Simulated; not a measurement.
## Strain and the gap of YN (Fm-3m)

A 2-atom cell of YN started from a crystallographic database, relaxed with r2SCAN in a plane-wave code. Space group Fm-3m (No. 225), cubic; a = 4.896 Å in the conventional setting, 14.67 Å³ an atom. Y is surrounded by 6 N at 2.45 Å; N is surrounded by 6 Y at 2.45 Å.

The axes x, y and z are those of this cell:
```xyz
2
Lattice="0.0000 2.4480 2.4480 2.4480 0.0000 2.4480 2.4480 2.4480 0.0000" Properties=species:S:1:pos:R:3 pbc="T T T"
Y     0.0000    0.0000    0.0000
N     2.4480    2.4480    2.4480
```

Unstrained: The r2SCAN gap is indirect, 0.582 eV (Γ to X), below the direct gap of 0.983 eV at X. HSE06 gives an indirect gap of 1.094 eV, from Γ to X; the least direct gap is 1.561 eV at X. Meshes: r2SCAN 10×10×10, HSE06 6×6×6. Strains are changes of length per length. After each strain the atoms were relaxed again with r2SCAN within the symmetry that the strain leaves, so tilts or polar shifts that break it weren't tested; points keep the names that they have in the unstrained zone. No spin polarisation and no zero-point or thermal motion.

Changes of the least gap in eV (an overlap counts as a negative gap):

| strain | volume change (%) | space group | r2SCAN | HSE06 | energy rise, r2SCAN (meV/atom) |
| --- | --- | --- | --- | --- | --- |
| epitaxial +1.17 % in the xy plane, free normal strain -0.58 % | +1.8 | I4/mmm | -0.056 | -0.039 | 4.6 |
| isotropic +3.79 % on every length | +11.8 | Fm-3m | +0.156 | +0.156 | 89.5 |
| uniaxial -0.38 % along x | -0.4 | I4/mmm | -0.025 | -0.021 | 0.2 |
| biaxial +2.91 % in x and y, z held | +5.9 | I4/mmm | -0.038 | -0.011 | 29.6 |

Epitaxial +1.17 % in the xy plane, free normal strain -0.58 %. HSE06: the gap goes from 1.094 to 1.055 eV (-0.039 eV); the X points, equivalent before, split by 53 meV, and the conduction bottom lies at those like (1/2, 1/2, 0); with r2SCAN the top three valence levels at Γ, degenerate before, become 1+2 from the top over 73 meV. Stress change with r2SCAN, compression positive: xx -4.09, yy -4.09, zz -0.02 GPa.

Isotropic +3.79 % on every length. HSE06: the gap goes from 1.094 to 1.250 eV (+0.156 eV). Stress change with r2SCAN, compression positive: xx -14.96, yy -14.96, zz -14.96 GPa. For HSE06, dE_g/d ln V = 1.4 eV over this step.

Uniaxial -0.38 % along x, other directions held. HSE06: the gap goes from 1.094 to 1.073 eV (-0.021 eV); with r2SCAN the top three valence levels at Γ, degenerate before, become 1+2 from the top over 17 meV. Stress change with r2SCAN, compression positive: xx +1.30, yy +0.33, zz +0.33 GPa.

Biaxial +2.91 % in x and y, z held. HSE06: the gap goes from 1.094 to 1.083 eV (-0.011 eV); the X points, equivalent before, split by 85 meV, and the conduction bottom lies at those like (1/2, 1/2, 0); with r2SCAN the top three valence levels at Γ, degenerate before, become 1+2 from the top over 105 meV. Stress change with r2SCAN, compression positive: xx -10.16, yy -10.16, zz -4.75 GPa.

The meshes of the hybrids are coarse, so their gaps aren't converged to the digits shown.

The splittings at Γ are without spin-orbit coupling, which regroups them where it is of like size or larger.

Wall-clock times with 2 atoms in the input: r2SCAN single point (5 runs), 1.5 to 2.9 s each; HSE06 single point (5 runs), 20 to 30 s each. They ran on 4 threads of Intel Xeon Platinum 8259CL (Skylake/Cascade Lake). Launch command: `dft run input.yaml --threads 4 --pin off --max-ram 5529MiB --backend cpu --events-out ev --progress --plain --runs-dir out`. Each time covers all that its run computed. The hosts were shared, so the times are rough. The program was a development build.
